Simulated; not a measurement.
Trial inputs on CuI

All trials start from this input:

```yaml
crystal:
  lattice:
    - [0.0, 2.862089, 2.862089]
    - [2.862089, 0.0, 2.862089]
    - [2.862089, 2.862089, 0.0]
  atoms:
    - { symbol: Cu, position: [0.0, 0.0, 0.0], spin: 1.0 }
    - { symbol: I, position: [0.5, 0.5, 0.5] }
basis:
  ecutwfc: 420
kpoints:
  mp_grid: { grid: [4, 4, 4] }
hamiltonian:
  xc: pbe
scf:
  occupations: { method: gaussian, width: 0.1 }
  lower_state_search: "off"
output:
  forces: true
  stress: true
  eigenvalues: true
  populations: true
magnetization:
  spin_polarized: true
```

Command:

```bash
dft run input.yaml --threads 1 --pin off --max-ram 1331MiB --backend cpu --events-out ev --progress --plain --runs-dir out
```

The run converges in 15 SCF iterations on 8 irreducible k-points: pressure 0.54 GPa, no gap, cell moment 0.00 μB. It warns that the starting moments were lost.

The inputs are trials, many of them unsound on purpose. Their numbers show the effect of the settings and aren't properties of the material. Each trial's input is given as a difference from the reference's; energies are extrapolated to zero smearing where there is one, and pressure is positive in compression.

Trial 1:

```diff
 crystal:
   atoms:
-    - { symbol: Cu, position: [0.0, 0.0, 0.0], spin: 1.0 }
+    - { symbol: Cu, position: [0.0, 0.0, 0.0] }
 basis:
-  ecutwfc: 420
+  ecutrho_ratio: 1
 hamiltonian:
+  hubbard:
+    sites: [{ species: Cu, l: d, u_eff: 4.9 }]
+    projectors: ortho-atomic
+  dispersion: d3bj
 scf:
-  lower_state_search: "off"
+  convergence: { dr2_threshold: "1e-4 eV" }
+  max_iter: 72
 output:
-  populations: true
-magnetization:
-  spin_polarized: true
```

What happens?

The run converges in 7 SCF iterations on 8 irreducible k-points: pressure 25.11 GPa, gap on the sampled k-points 0.33 eV (the reference is a metal, so it comes from the sampling or the changed settings). It warns that the density cutoff lies under the recommended one; that the SCF threshold is loose for the forces; that the SCF threshold is loose for the stress. Under a U the state reached may not be the lowest.

Trial 2:

```diff
 crystal:
   atoms:
-    - { symbol: Cu, position: [0.0, 0.0, 0.0], spin: 1.0 }
+    - { symbol: Cu, position: [0.0, 0.0, 0.0] }
 kpoints:
-  mp_grid: { grid: [4, 4, 4] }
+  mp_grid: { grid: [1, 2, 2], shift: [0, 0, 0.5] }
 scf:
-  lower_state_search: "off"
+  mixing: { ndim: 1, preconditioner: kerker }
+  initial_density: { chi_scale: 0, normalization: atom }
+  max_iter: 63
 output:
-  populations: true
-magnetization:
-  spin_polarized: true
```

What does the program give?

The run converges in 45 SCF iterations on 2 irreducible k-points: energy 679 meV per atom above the reference, pressure 7.95 GPa, gap on the sampled k-points 2.22 eV (the reference is a metal, so it comes from the sampling or the changed settings). It warns that the mesh lowers the symmetry.

Trial 3:

```diff
 crystal:
   atoms:
-    - { symbol: Cu, position: [0.0, 0.0, 0.0], spin: 1.0 }
+    - { symbol: Cu, position: [0.0, 0.0, 0.0] }
 basis:
-  ecutwfc: 420
+  ecutwfc: 270
 scf:
-  lower_state_search: "off"
 output:
-  populations: true
+relax:
+  adjacent_minimum: "off"
+  f_tol: 0.04
+  max_steps: 5
-magnetization:
-  spin_polarized: true
```

What does the program give?

The relaxation ends after 1 step and 7 SCF iterations, 0.00 meV per atom in free energy under its start, at 23.44 Å³/atom: energy 632 meV per atom above the reference, pressure 1.29 GPa, no gap. It warns that the cutoff lies under the recommended one, 420 eV for these potentials; that the SCF threshold is loose for the stress.

Trial 4 (volume scaled):

```diff
 crystal:
   lattice:
-    - [0.0, 2.862089, 2.862089]
-    - [2.862089, 0.0, 2.862089]
-    - [2.862089, 2.862089, 0.0]
+    - [0.0, 3.0912916649, 3.0912916649]
+    - [3.0912916649, 0.0, 3.0912916649]
+    - [3.0912916649, 3.0912916649, 0.0]
   atoms:
-    - { symbol: Cu, position: [0.0, 0.0, 0.0], spin: 1.0 }
+    - { symbol: Cu, position: [0.0, 0.0, 0.0] }
 basis:
-  ecutwfc: 420
+  ecutwfc: 40
 hamiltonian:
-  xc: pbe
+  xc: blyp
 scf:
-  lower_state_search: "off"
+  convergence: { dr2_threshold: "1e-5 eV" }
+  max_iter: 68
 output:
-  populations: true
-magnetization:
-  spin_polarized: true
```

What happens?

The run converges in 8 SCF iterations on 8 irreducible k-points: pressure -3977 GPa (unreliable at so low a cutoff), no gap. It warns that the cutoff lies under the recommended one, 420 eV for these potentials; that the SCF threshold is loose for the forces; that the SCF threshold is loose for the stress.

Trial 5:

```diff
 crystal:
   atoms:
-    - { symbol: Cu, position: [0.0, 0.0, 0.0], spin: 1.0 }
+    - { symbol: Cu, position: [0.0, 0.0, 0.0] }
 basis:
-  ecutwfc: 420
+  ecutwfc: "16 Ry"
 hamiltonian:
+  hubbard:
+    sites: [{ species: Cu, l: d, u: 3.2, j: 0.58 }]
+    projectors: atomic
 scf:
-  lower_state_search: "off"
 output:
-  populations: true
-magnetization:
-  spin_polarized: true
```

How does this run end?

The run converges in 8 SCF iterations on 8 irreducible k-points: pressure 0.84 GPa (unreliable at so low a cutoff), gap on the sampled k-points 0.59 eV (the reference is a metal, so it comes from the sampling or the changed settings). It warns that the cutoff lies under the recommended one, 420 eV for these potentials.

Trial 6:

```diff
 crystal:
   atoms:
-    - { symbol: Cu, position: [0.0, 0.0, 0.0], spin: 1.0 }
+    - { symbol: Cu, position: [0.0, 0.0, 0.0] }
 kpoints:
-  mp_grid: { grid: [4, 4, 4] }
+  mp_grid: { grid: [4, 4, 4], shift: [0.5, 0.5, 0.5] }
 scf:
-  lower_state_search: "off"
+  mixing: { algorithm: anderson }
+  max_iter: 94
 output:
-  populations: true
-magnetization:
-  spin_polarized: true
```

How does this run end?

The run converges in 6 SCF iterations on 10 irreducible k-points: energy 15.1 meV per atom below the reference, pressure 0.44 GPa, gap on the sampled k-points 0.36 eV (the reference is a metal, so it comes from the sampling or the changed settings). It warns that the mesh lowers the symmetry.

Trial 7 (volume scaled):

```diff
 crystal:
   lattice:
-    - [0.0, 2.862089, 2.862089]
-    - [2.862089, 0.0, 2.862089]
-    - [2.862089, 2.862089, 0.0]
+    - [0.0, 2.5497030636, 2.5497030636]
+    - [2.5497030636, 0.0, 2.5497030636]
+    - [2.5497030636, 2.5497030636, 0.0]
   atoms:
-    - { symbol: Cu, position: [0.0, 0.0, 0.0], spin: 1.0 }
+    - { symbol: Cu, position: [0.0, 0.0, 0.0] }
 hamiltonian:
+  dispersion: d3bj
 scf:
-  occupations: { method: gaussian, width: 0.1 }
-  lower_state_search: "off"
+  occupations: { method: tetrahedron_uncorrected }
 output:
-  populations: true
-magnetization:
-  spin_polarized: true
```

What does the program give?

The run converges in 8 SCF iterations on 8 irreducible k-points: pressure 36.53 GPa, no gap. It warns that the printed bands weren't solved further after the SCF.

Trial 8:

```diff
 crystal:
   atoms:
-    - { symbol: Cu, position: [0.0, 0.0, 0.0], spin: 1.0 }
+    - { symbol: Cu, position: [0.0, 0.0, 0.0] }
 basis:
-  ecutwfc: 420
+  ecutwfc: 250
 kpoints:
-  mp_grid: { grid: [4, 4, 4] }
+  mp_grid: { grid: [6, 6, 6], shift: [0.47, 0.85, 0.14] }
 scf:
-  occupations: { method: gaussian, width: 0.1 }
-  lower_state_search: "off"
+  occupations: { method: explicit }
+  max_iter: 80
 output:
-  populations: true
-magnetization:
-  spin_polarized: true
```

How does this run end?

The program refuses the input:

```text
Error: invalid value for `scf.occupations.values`: required for method: explicit
```

Next try, with these keys changed back:

```diff
 scf:
-  occupations: { method: explicit }
+  occupations: { method: gaussian, width: 0.1 }
```

The run converges in 9 SCF iterations on 216 irreducible k-points: energy 1.58 eV per atom above the reference, pressure 2.00 GPa (unreliable at so low a cutoff), gap on the sampled k-points 0.21 eV (the reference is a metal, so it comes from the sampling or the changed settings). It warns that the cutoff lies under the recommended one, 420 eV for these potentials; that the mesh lowers the symmetry.

Trial 9:

```diff
 crystal:
   atoms:
-    - { symbol: Cu, position: [0.0, 0.0, 0.0], spin: 1.0 }
+    - { symbol: Cu, position: [0.0, 0.0, 0.0] }
 scf:
-  occupations: { method: gaussian, width: 0.1 }
-  lower_state_search: "off"
+  occupations: { method: fixed }
+  eigensolver: { kind: davidson }
+  convergence: { dr2_threshold: "1e-12 eV" }
+  max_iter: 98
 output:
-  populations: true
-magnetization:
-  spin_polarized: true
```

What does the program give?

The run converges in 11 SCF iterations on 8 irreducible k-points: energy 23.2 meV per atom above the reference, pressure 1.15 GPa, no gap. It warns that bands overlap at the filling; that the bands looked metallic on the way.

Trial 10:

```diff
 crystal:
   atoms:
-    - { symbol: Cu, position: [0.0, 0.0, 0.0], spin: 1.0 }
+    - { symbol: Cu, position: [0.0, 0.0, 0.0] }
 kpoints:
-  mp_grid: { grid: [4, 4, 4] }
+  mp_grid: { grid: [1, 1, 1], shift: [0.25, 0.25, 0.25] }
 scf:
-  occupations: { method: gaussian, width: 0.1 }
-  lower_state_search: "off"
+  occupations: { method: gaussian, width: 0.41 }
 output:
-  populations: true
 magnetization:
+  initial_magnetization: 0.0
+  spin_locking: { lock_magnetization: hard }
```

What does the program give?

The run converges in 9 SCF iterations on 1 irreducible k-point: energy 2.05 eV per atom above the reference, pressure 23.20 GPa, gap on the sampled k-points 3.67 eV (the reference is a metal, so it comes from the sampling or the changed settings), cell moment 0.00 μB. It warns that no starting moments were given; that the SCF threshold is loose for the stress.

Wall-clock times with 2 atoms in the input, where recorded: PBE+D3(BJ) single point, 0.66 s; PBE relaxation, 0.73 s; BLYP single point, 0.89 s; PBE+U single point, 0.92 s; PBE+D3(BJ)+U single point, 1.4 s; PBE single point (6 runs), 1 to 5.5 s each. They ran on one thread (processor not recorded). The times give a sense of scale, and aren't a controlled comparison. The program was a development build.
